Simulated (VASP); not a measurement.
**PtSeS: single point with PBE**

PtSeS:

```xyz
3
Lattice="3.7010 0.0000 0.0000 -1.8505 3.2052 0.0000 0.0000 0.0000 6.1181" Properties=species:S:1:pos:R:3 pbc="T T T"
Pt    0.0000    2.1368    0.0422
Se    0.0000    0.0000    4.8485
S     1.8505    1.0684    1.2273
```

The cell comes from a database or a generator and needn't be the stable form of this composition.

The cell isn't the ideal one: biaxial strain in the a-b plane, c and atoms relaxed: +1.0 %.

```
Program                : VASP 6.6.1
Task                   : single point
Functional             : PBE
Potentials or basis    : VASP PAW PBE potentials, release 64 (Pt, Se, S)
Cutoff                 : 520 eV
k mesh                 : 9 × 9 × 4
Occupations            : gaussian, width 0.02 eV
Spin                   : no spin polarisation
Dipole correction      : no
Further INCAR settings : ALGO = Normal; EDIFF = 1e-07; NBANDS = 18
```

```yaml
Pressure: -1.2 GPa
Largest_force: 0.029 eV/Å
Band_gap_on_the_k_mesh: 1.00 eV, indirect (least direct gap 1.09 eV)
```

Forces on the atoms (eV/Å):
```
Pt   0.000  0.000  0.025
Se   0.000  0.000  0.004
S    0.000  0.000 -0.029
```

Stress tensor (GPa, compression positive):
```
-1.72  0.00  0.00
 0.00 -1.72  0.00
 0.00  0.00 -0.12
```

Levels at points of the mesh, in eV from the valence-band top:
| k point | band 7 | band 8 | band 9 | band 10 | band 11 | band 12 | band 13 | band 14 | band 15 | band 16 |
| --- | --- | --- | --- | --- | --- | --- | --- | --- | --- | --- |
| (0.00, 0.00, 0.00) | -3.13 | -1.51 | -0.53 | -0.53 | -0.24 | 2.60 | 2.60 | 4.56 | 5.34 | 8.15 |
| (0.00, 0.00, 0.50) | -3.13 | -1.54 | -1.07 | -0.57 | -0.57 | 2.70 | 2.70 | 5.42 | 6.17 | 7.80 |

Wall time 34 s on 1 thread of Intel(R) Xeon(R) Platinum 8488C (Sapphire Rapids), on a shared host, peak memory 0.22 GiB.

Caveat: spin-orbit coupling is left out, which moves the levels of the heavy elements; an odd mesh through Γ misses points on the zone boundary, where band edges often lie; this functional lacks dispersion, which binds the layers, so the pressure and a relaxed spacing across them are unreliable.
